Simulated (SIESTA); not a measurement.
Crystal: BiO.

```
Bi O
1.0
     1.99990    1.15464    3.12233
    -1.99990    1.15464    3.12233
     0.00000   -2.30928    3.12233
Bi O
1 1
Direct
  0.00727 0.00727 0.00727
  0.26773 0.26773 0.26773
```

The cell comes from a database or a generator and needn't be the stable form of this composition.

Base run:

```yaml
Program: SIESTA 5.4.2
Functional: VV10
Potentials_or_basis: PseudoDojo 0.4 standard (PBE files)
Basis: DZP (energy shift 0.003 Ry; two zetas on semicore shells)
Grid_cutoff: 800 Ry
Energy_shift: 0.003 Ry
k_mesh: 8 × 8 × 8
Occupations: fermi-dirac, width 0.05 eV
Spin: no spin polarisation
```

Its results: band gap on the k mesh none (metal or under the smearing width); pressure 3.6 GPa; largest force 0.017 eV/Å.

The run is repeated on the same cell with these changes: functional from VV10 to vdW-DF-C09. What comes out?

Band gap on the k mesh none (metal or under the smearing width); pressure -0.3 GPa; largest force 0.028 eV/Å.

Caveats: the potentials were made for another functional, which shifts forces and pressure; spin-orbit coupling is left out, which moves the levels of the heavy elements; the basis of atomic orbitals isn't converged, which shifts pressures, moduli and gaps; an odd number of electrons without spin polarisation forces a metal; a magnetic or distorted state may lie lower; the non-local part is tabulated coarsely and may be off by about a percent (some runs).

Wall-clock times with 2 atoms in the input: VV10 single point, 44 s; vdW-DF-C09 single point, 46 s. They ran on one thread of Intel Xeon 6975P-C (Granite Rapids). Launch command of the longer: `siesta BiO.fdf > BiO.out 2>&1`. This isn't a like-for-like benchmark. The hosts were shared, so the times are rough.
